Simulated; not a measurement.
Crystal: SiO2.

```
Si O
1.0
     4.91656    0.00000    0.00000
    -2.45828    4.25786    0.00000
     0.00000    0.00000    5.43163
Si O
3 6
Direct
  0.46880 0.00000 0.66667
  0.53120 0.53120 0.00000
  0.00000 0.46880 0.33333
  0.73144 0.14454 0.45218
  0.85546 0.58690 0.11885
  0.41310 0.26856 0.78551
  0.26856 0.41310 0.21449
  0.58690 0.85546 0.88115
  0.14454 0.73144 0.54782
```

The cell comes from a database or a generator and needn't be the stable form of this composition.

* Program: an electronic-structure code
* Task: relaxation of cell and atoms
* Functional: PBE
* Dispersion: D3(BJ)
* Potentials or basis: built-in PAW
* Cutoff: 420 eV (not typed: the program's choice for these potentials)
* k mesh: 6 × 6 × 5
* Occupations: fermi-dirac, width 0.05 eV
* Spin: no spin polarisation

At the start: volume 12.63 Å³/atom.

Task: How do energy, volume and symmetry change on relaxing?

Result: It ends after 5 steps; space group P3_221 (No. 154, to 0.05 Å).

Step by step:
| step | energy change (eV) | largest force (eV/Å) | volume (Å³) |
| --- | --- | --- | --- |
| 1 | 0.0000 | 0.2914 | 113.71 |
| 2 | -0.0133 | 0.1918 | 114.57 |
| 3 | -0.0183 | 0.0634 | 115.46 |
| 4 | -0.0307 | 0.0117 | 113.69 |
| 5 | -0.0306 | 0.0117 | 113.69 |

Final structure:
```
CELL_PARAMETERS angstrom
4.91815 0.00000 0.00000
-2.45908 4.25924 0.00000
0.00000 0.00000 5.42727
ATOMIC_POSITIONS crystal
Si 0.46638 0.00000 0.66667
Si 0.53362 0.53362 0.00000
Si 0.00000 0.46638 0.33333
O 0.72687 0.13692 0.44724
O 0.86308 0.58994 0.11390
O 0.41006 0.27313 0.78057
O 0.27313 0.41006 0.21943
O 0.58994 0.86308 0.88610
O 0.13692 0.72687 0.55276
```

Caveat: the plane-wave basis is chosen anew once the cell has moved, so the energies of steps on either side of that aren't comparable; the pressure holds a Pulay correction of +0.6 GPa for the finite cutoff.

Run time: the PBE+D3(BJ) cell relaxation behind this (9 atoms in its input) needed 7.9 s (wall time) on 4 threads of Intel Xeon 6975P-C (Granite Rapids), with a peak memory of 0.48 GiB. The command was `dft run input.yaml --threads 4 --pin off --max-ram 11264MiB --backend cpu --events-out ev --progress --plain --runs-dir out`. The host was shared, and the program was a development build.
